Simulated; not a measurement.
# LuAs: equation of state

How stiff is LuAs, and at what volume does the pressure vanish? The cell is scaled evenly, atoms carried along, and solved with LAPW, PAW and all-electron datasets made for the crystal.

Program: an electronic-structure code. Level of theory: DFT r²SCAN, scalar-relativistic. These are calculated values, not measurements.

## (1) Starting point

It takes space group Fm-3m (No. 225, cubic). The conventional cell has a = 5.676 Å, b = 5.676 Å, c = 5.676 Å, α = 90.00°, β = 90.00°, γ = 90.00°. Around Lu (site symmetry m-3m) lie 6 As at 2.84 Å. Around As (site symmetry m-3m) lie 6 Lu at 2.84 Å.

Structure file:

```
CELL_PARAMETERS angstrom
0.00000 2.83819 2.83819
2.83819 0.00000 2.83819
2.83819 2.83819 0.00000
ATOMIC_POSITIONS crystal
Lu 0.50000 0.50000 0.50000
As 0.00000 0.00000 0.00000
```

Structure from a Materials Project entry, not relaxed further.

Atoms are numbered in the order of the input: Lu1, As2.

## (2) Volume × 0.96, LAPW

The input, input.yaml:

```yaml
crystal:
  lattice:
    - [0.0, 2.7998321158, 2.7998321158]
    - [2.7998321158, 0.0, 2.7998321158]
    - [2.7998321158, 2.7998321158, 0.0]
  atoms:
    - { symbol: Lu, position: [0.5, 0.5, 0.5] }
    - { symbol: As, position: [0.0, 0.0, 0.0] }
kpoints:
  mp_grid: { grid: [10, 10, 10] }
scf:
  occupations: { method: fermi_dirac, width: 0.08 }
hamiltonian:
  xc: r2scan
  pseudopotentials: { kind: all_electron, lapw: { basis_error: 0.0005 } }
output:
  forces: true
  stress: true
  eigenvalues: true
```

Command:

```
$ dft run input.yaml --threads 1 --pin off --max-ram 2048MiB --backend cpu --events-out ev --progress --plain --runs-dir out
```

Standard output, cut to the lines that bear on the results:

```text
LAPW: plane waves up to 8.484 Å⁻¹, error target 5.0e-4 eV per atom; small_component_spin mean_spin; As in spheres of 1.321 Å, 23 of its electrons in bands, Dirac shells []; Lu in spheres of 1.479 Å, 41 of its electrons in bands, Dirac shells []
[...]
Pseudopotentials: kind: all_electron
Pseudopotential: Lu, LAPW, valence charge 41, Koelling and Harmon's equation, gaussian nucleus
Pseudopotential: As, LAPW, valence charge 23, Koelling and Harmon's equation, gaussian nucleus
Functional definition: r2SCAN
[...]
Crystal: 2 atoms, lattice volume = 43.896 Å³
Basis set: ecut = 274.21855211411054 eV, 459 PW (Γ), exchange–correlation at level 3
Bands: 39, of which v1, the nominal top of the filled ones, is band 32 counted from 1 (31 counted from 0)
Symmetry: 48 space group operations
Space group: Fm-3m (ITA 225), of the structure as read, at distance tolerance 3.5e-5 Å
k-points: 47 of 1000
[...]
SCF iter   1: F=—  HF=-457823.434834 eV  |F-HF|=—  |Δ(HF+E_count)|=         —  Δρ=3.61e-2  dr2=1.13e0  dr2_τ=6.79e-1  ethr=1.76e-3  ⟨swp⟩=2.0  Hψ=11097  notcnv=0
[...]
the basis was enlarged: its passes take 4.4 MiB over the memory plan, 1 of 1 planned eigensolver slots
[...]
SCF iter   8: F=-457823.365024 eV  HF=-457823.365024 eV  |F-HF|=4.77e-9  |Δ(HF+E_count)|=   4.76e-7  Δρ=2.85e-6  dr2=5.65e-9  dr2_τ=1.27e-8  ethr=1.48e-10  ⟨swp⟩=3.0  Hψ=5836  notcnv=0
[...]
SCF converged after 8 iterations
Free energy (F): -457823.365024 eV
[...]
E sigma→0 (E₀):  -457823.362978 eV
Entropy (-TS):   -0.004091 eV (-2.045 meV/atom)
Fermi energy:    15.297879 eV
[...]
--- Forces (eV/Å), atoms counted from 1 ---
  atom   1  Lu    -0.00000000     0.00000000    -0.00000000
  atom   2  As     0.00000000     0.00000000    -0.00000000
[...]
--- Stress (GPa, compression-positive) ---
        3.755090      -0.000000      -0.000000
       -0.000000       3.755090      -0.000000
       -0.000000      -0.000000       3.755090
  P = ⅓ Tr σ = 3.7551 GPa (37.551 kbar)
--- Band table (eV; the first three rows and the last of 47) ---
[...]
```

Run time: 21 s. Hardware: 1 thread of Arm Neoverse V2, shared host; peak memory 0.49 GiB.

In short: pressure 3.76 GPa; no gap.

## (3) Volume × 0.96, PAW

input.yaml, as its differences from that of step 2:

```diff
@@ -14,3 +14,3 @@
   xc: r2scan
-  pseudopotentials: { kind: all_electron, lapw: { basis_error: 0.0005 } }
+  pseudopotentials: { kind: paw }
 output:
@@ -19 +19,2 @@
   eigenvalues: true
+  efg: { contact_densities: true }
```

Command:

```
$ dft run input.yaml --threads 1 --pin off --max-ram 2048MiB --backend cpu --events-out ev --progress --plain --runs-dir out
```

Standard output, cut to the lines that bear on the results:

```text
Lu: output.efg is read without spin–orbit coupling, which moves field gradients at and beside such atoms by some per cent and up to a factor of two; PAW files take it under magnetization.noncollinear and magnetization.spin_orbit
[...]
Pseudopotentials: kind: paw
Pseudopotential: Lu, paw, valence charge 25, recommended cutoff 500 eV (meta_gga)
Pseudopotential: As, paw, valence charge 15, recommended cutoff 500 eV (meta_gga)
Functional definition: r2SCAN
[...]
Crystal: 2 atoms, lattice volume = 43.896 Å³
Basis set: ecut = 500 eV, 1139 PW (Γ), exchange–correlation on 120×120×120 points (64 copies of the dense FFT grid, shifted against one another)
Bands: 24, of which v1, the nominal top of the filled ones, is band 20 counted from 1 (19 counted from 0)
Symmetry: 48 space group operations
Space group: Fm-3m (ITA 225), of the structure as read, at distance tolerance 3.5e-5 Å
[...]
Free energy (F): -19611.667814 eV
[...]
E sigma→0 (E₀):  -19611.665764 eV
Entropy (-TS):   -0.004099 eV (-2.049 meV/atom)
Fermi energy:    14.146423 eV
[...]
--- Forces (eV/Å), atoms counted from 1 ---
  atom   1  Lu     0.00000000     0.00000000    -0.00000000
  atom   2  As    -0.00000000    -0.00000000    -0.00000000
[...]
--- Stress (GPa, compression-positive) ---
        3.786003       0.000000      -0.000000
       -0.000000       3.786003      -0.000000
       -0.000000      -0.000000       3.786003
  P = ⅓ Tr σ = 3.7860 GPa (37.860 kbar)
--- PAW observables at the nuclei: V_zz in 10²¹ V/m², potentials from the cell's mean, atoms counted from 1 ---
  atom   1  Lu V_zz =    -0.000000   η = 0.0000   by run symmetry: forbidden
            electrostatic potential = -13870.636659 V   contact ρ = 6961535.697742 e/Å³
  atom   2  As V_zz =    +0.000000   η = 0.0000   by run symmetry: forbidden
            electrostatic potential = -4521.836017 V   contact ρ = 235281.907453 e/Å³
--- Band table (eV; the first three rows and the last of 47) ---
[... band rows left out ...]
[...]
```

Wall time 8.8 s (1 thread of Arm Neoverse V2, shared host); peak memory 0.51 GiB.

This run gives: pressure 3.79 GPa; no gap.

## (4) Volume × 0.96, crystal datasets

input.yaml, as its differences from that of step 3:

```diff
@@ -14,3 +14,3 @@
   xc: r2scan
-  pseudopotentials: { kind: paw }
+  pseudopotentials: { kind: all_electron, datasets: crystal }
 output:
```

Command:

```
$ dft run input.yaml --threads 1 --pin off --max-ram 2048MiB --backend cpu --events-out ev --progress --plain --runs-dir out
```

Standard output, cut to the lines that bear on the results:

```text
[...]
Lu: output.efg is read without spin–orbit coupling, which moves field gradients at and beside such atoms by some per cent and up to a factor of two; PAW files take it under magnetization.noncollinear and magnetization.spin_orbit
[...]
Pseudopotentials: kind: all_electron
Pseudopotential: Lu, paw, valence charge 25, recommended cutoff 340 eV (normal), Koelling and Harmon's equation, gaussian nucleus
Pseudopotential: As, paw, valence charge 15, recommended cutoff 340 eV (normal), Koelling and Harmon's equation, gaussian nucleus
Functional definition: r2SCAN
[...]
Crystal: 2 atoms, lattice volume = 43.896 Å³
Basis set: ecut = 340 eV, 609 PW (Γ), exchange–correlation on 96×96×96 points (27 copies of the dense FFT grid, shifted against one another)
Bands: 24, of which v1, the nominal top of the filled ones, is band 20 counted from 1 (19 counted from 0)
[...]
Fermi energy:    15.297866 eV
[...]
  The terms above E_closure are by the made datasets' own strengths, without shells solved beside the bands.
--- Forces (eV/Å), atoms counted from 1 ---
  atom   1  Lu     0.00000000     0.00000000     0.00000000
  atom   2  As    -0.00000000    -0.00000000    -0.00000000
[...]
--- Stress (GPa, compression-positive) ---
        3.756670      -0.000000      -0.000000
       -0.000000       3.756670       0.000000
        0.000000       0.000000       3.756670
  P = ⅓ Tr σ = 3.7567 GPa (37.567 kbar)
--- PAW observables at the nuclei: V_zz in 10²¹ V/m², potentials from the cell's mean, atoms counted from 1 ---
  atom   1  Lu V_zz =    +0.000000   η = 0.0000   by run symmetry: forbidden
            electrostatic potential = -13869.892872 V   contact ρ = 6948116.222924 e/Å³
  atom   2  As V_zz =    +0.000000   η = 0.0000   by run symmetry: forbidden
            electrostatic potential = -4521.804056 V   contact ρ = 235195.632563 e/Å³
--- Band table (eV; the first three rows and the last of 47) ---
[... band rows left out ...]
[...]
```

It took 18 s on 1 thread of Arm Neoverse V2, shared host; peak memory 0.74 GiB.

This run gives: pressure 3.76 GPa; no gap.

## (5) Volume × 0.98, LAPW

The input, input.yaml:

```yaml
crystal:
  lattice:
    - [0.0, 2.819141913, 2.819141913]
    - [2.819141913, 0.0, 2.819141913]
    - [2.819141913, 2.819141913, 0.0]
  atoms:
    - { symbol: Lu, position: [0.5, 0.5, 0.5] }
    - { symbol: As, position: [0.0, 0.0, 0.0] }
kpoints:
  mp_grid: { grid: [10, 10, 10] }
scf:
  occupations: { method: fermi_dirac, width: 0.08 }
hamiltonian:
  xc: r2scan
  pseudopotentials: { kind: all_electron, lapw: { basis_error: 0.0005 } }
output:
  forces: true
  stress: true
  eigenvalues: true
```

Command:

```
$ dft run input.yaml --threads 1 --pin off --max-ram 2048MiB --backend cpu --events-out ev --progress --plain --runs-dir out
```

Standard output, cut to the lines that bear on the results:

```text
LAPW: plane waves up to 8.408 Å⁻¹, error target 5.0e-4 eV per atom; small_component_spin mean_spin; As in spheres of 1.330 Å, 23 of its electrons in bands, Dirac shells []; Lu in spheres of 1.489 Å, 41 of its electrons in bands, Dirac shells []
[...]
Pseudopotentials: kind: all_electron
Pseudopotential: Lu, LAPW, valence charge 41, Koelling and Harmon's equation, gaussian nucleus
Pseudopotential: As, LAPW, valence charge 23, Koelling and Harmon's equation, gaussian nucleus
Functional definition: r2SCAN
[...]
Crystal: 2 atoms, lattice volume = 44.811 Å³
Basis set: ecut = 269.3506972068045 eV, 459 PW (Γ), exchange–correlation at level 3
Bands: 39, of which v1, the nominal top of the filled ones, is band 32 counted from 1 (31 counted from 0)
Symmetry: 48 space group operations
Space group: Fm-3m (ITA 225), of the structure as read, at distance tolerance 3.6e-5 Å
k-points: 47 of 1000
[...]
the basis was enlarged: its passes take 4.6 MiB over the memory plan, 1 of 1 planned eigensolver slots
[...]
SCF iter   9: F=-457823.380709 eV  HF=-457823.380709 eV  |F-HF|=2.44e-9  |Δ(HF+E_count)|=   8.83e-8  Δρ=9.59e-7  dr2=1.66e-10  dr2_τ=3.12e-9  ethr=9.87e-12 (applied; sched 6.71e-12)  ⟨swp⟩=3.0  Hψ=5913  notcnv=0
[...]
SCF converged after 9 iterations
Free energy (F): -457823.380709 eV
[...]
E sigma→0 (E₀):  -457823.378854 eV
Entropy (-TS):   -0.003710 eV (-1.855 meV/atom)
Fermi energy:    14.935305 eV
[...]
--- Forces (eV/Å), atoms counted from 1 ---
  atom   1  Lu    -0.00000000     0.00000000    -0.00000000
  atom   2  As     0.00000000    -0.00000000     0.00000000
[...]
--- Stress (GPa, compression-positive) ---
        1.774660       0.000000      -0.000000
        0.000000       1.774660       0.000000
       -0.000000       0.000000       1.774660
  P = ⅓ Tr σ = 1.7747 GPa (17.747 kbar)
--- Band table (eV; the first three rows and the last of 47) ---
[...]
```

Wall time 22 s (1 thread of Arm Neoverse V2, shared host); peak memory 0.5 GiB.

Read from it: pressure 1.77 GPa; no gap.

## (6) Volume × 0.98, PAW

input.yaml, as its differences from that of step 5:

```diff
@@ -14,3 +14,3 @@
   xc: r2scan
-  pseudopotentials: { kind: all_electron, lapw: { basis_error: 0.0005 } }
+  pseudopotentials: { kind: paw }
 output:
@@ -19 +19,6 @@
   eigenvalues: true
+  efg: { contact_densities: true }
+  write_density: true
+  write_potential: true
+  elf: true
+  volumetric_format: npy
```

Command:

```
$ dft run input.yaml --threads 1 --pin off --max-ram 2048MiB --backend cpu --events-out ev --progress --plain --runs-dir out
```

Standard output, cut to the lines that bear on the results:

```text
Lu: output.efg is read without spin–orbit coupling, which moves field gradients at and beside such atoms by some per cent and up to a factor of two; PAW files take it under magnetization.noncollinear and magnetization.spin_orbit
[...]
Pseudopotentials: kind: paw
Pseudopotential: Lu, paw, valence charge 25, recommended cutoff 500 eV (meta_gga)
Pseudopotential: As, paw, valence charge 15, recommended cutoff 500 eV (meta_gga)
Functional definition: r2SCAN
[...]
Crystal: 2 atoms, lattice volume = 44.811 Å³
Basis set: ecut = 500 eV, 1139 PW (Γ), exchange–correlation on 120×120×120 points (64 copies of the dense FFT grid, shifted against one another)
Bands: 24, of which v1, the nominal top of the filled ones, is band 20 counted from 1 (19 counted from 0)
Symmetry: 48 space group operations
Space group: Fm-3m (ITA 225), of the structure as read, at distance tolerance 3.6e-5 Å
[...]
Free energy (F): -19611.683674 eV
[...]
E sigma→0 (E₀):  -19611.681816 eV
Entropy (-TS):   -0.003717 eV (-1.858 meV/atom)
Fermi energy:    13.807525 eV
[...]
--- Forces (eV/Å), atoms counted from 1 ---
  atom   1  Lu     0.00000000    -0.00000000     0.00000000
  atom   2  As    -0.00000000     0.00000000    -0.00000000
[...]
--- Stress (GPa, compression-positive) ---
        1.802305       0.000000      -0.000000
       -0.000000       1.802305       0.000000
        0.000000       0.000000       1.802305
  P = ⅓ Tr σ = 1.8023 GPa (18.023 kbar)
--- PAW observables at the nuclei: V_zz in 10²¹ V/m², potentials from the cell's mean, atoms counted from 1 ---
  atom   1  Lu V_zz =    +0.000000   η = 0.0000   by run symmetry: forbidden
            electrostatic potential = -13870.208020 V   contact ρ = 6961533.531430 e/Å³
  atom   2  As V_zz =    -0.000000   η = 0.0000   by run symmetry: forbidden
            electrostatic potential = -4521.470378 V   contact ρ = 235281.890453 e/Å³
--- Band table (eV; the first three rows and the last of 47) ---
[... band rows left out ...]
[...]
```

Wall time 11 s (1 thread of Arm Neoverse V2, shared host); peak memory 0.52 GiB.

In short: pressure 1.80 GPa; no gap.

(Continued in part 2 of 2.)
